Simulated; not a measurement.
# LiBr under changes of volume

One of the cells (20.812 Å³/atom); the others are scaled copies at fixed shape and fractional positions:

```
Br Li
1.0
     0.00000    2.75065    2.75065
     2.75065    0.00000    2.75065
     2.75065    2.75065    0.00000
Br Li
1 1
Direct
  0.50000 0.50000 0.50000
  0.00000 0.00000 0.00000
```

| Property | Result |
| --- | --- |
| Program | unnamed code |
| Functional | r2SCAN |
| Potentials or basis | built-in PAW |
| Cutoff | 500 eV (not typed: the program's choice for these potentials) |
| k mesh | 8 × 8 × 8 |
| Occupations | fermi-dirac, width 0.05 eV |
| Spin | no spin polarisation |

| volume (Å³/atom) | energy over the lowest point (meV/atom) | pressure (GPa) | gap on the mesh (eV) |
| --- | --- | --- | --- |
| 19.563 | 4.58 | 1.6 | 6.13 |
| 19.979 | 1.43 | 0.9 | 6.02 |
| 20.395 | 0.00 | 0.2 | 5.92 |
| 20.812 | 0.11 | -0.3 | 5.82 |
| 21.228 | ? | ? | ? |
| 21.644 | 4.30 | -1.3 | 5.64 |
| 22.060 | 8.12 | -1.7 | 5.55 |

What does the run at 21.228 Å³/atom give?

Energy over the lowest point 1.59 meV/atom; pressure -0.8 GPa; gap on the mesh 5.73 eV.

Worked out: A Birch-Murnaghan fit of order 3 (a polynomial in V^(-2/3)) to the other rows has its minimum at 20.57 Å³/atom with B0 = V·E''(V) = 28 GPa and B' = 4.5. It gives 1.59 meV/atom at 21.228 Å³/atom, against the run's 1.59, and -dE/dV = -0.8 GPa, against -0.8. A straight line through the other rows of the gap, of slope -4.8 eV per unit of ln V (its deformation potential), gives 5.73 eV, against the run's 5.73.

Energies are extrapolated to zero smearing.

Caveats: the PAW data sets come from PBE, with cores solved anew for the run's functional, which leaves a small shift of forces and pressure.

Spin-orbit coupling on Br is left out.

Time and hardware: 7 timed runs behind this (r2SCAN single point; inputs of 2 atoms) took 1 to 1.7 s of wall time each (median 1.1 s), on 2 threads of Arm Neoverse V2. Launch command: `dft run input.yaml --threads 2 --pin off --max-ram 5632MiB --backend cpu --events-out ev --progress --plain --runs-dir out`. The hosts were shared with other jobs. The program was a development build.
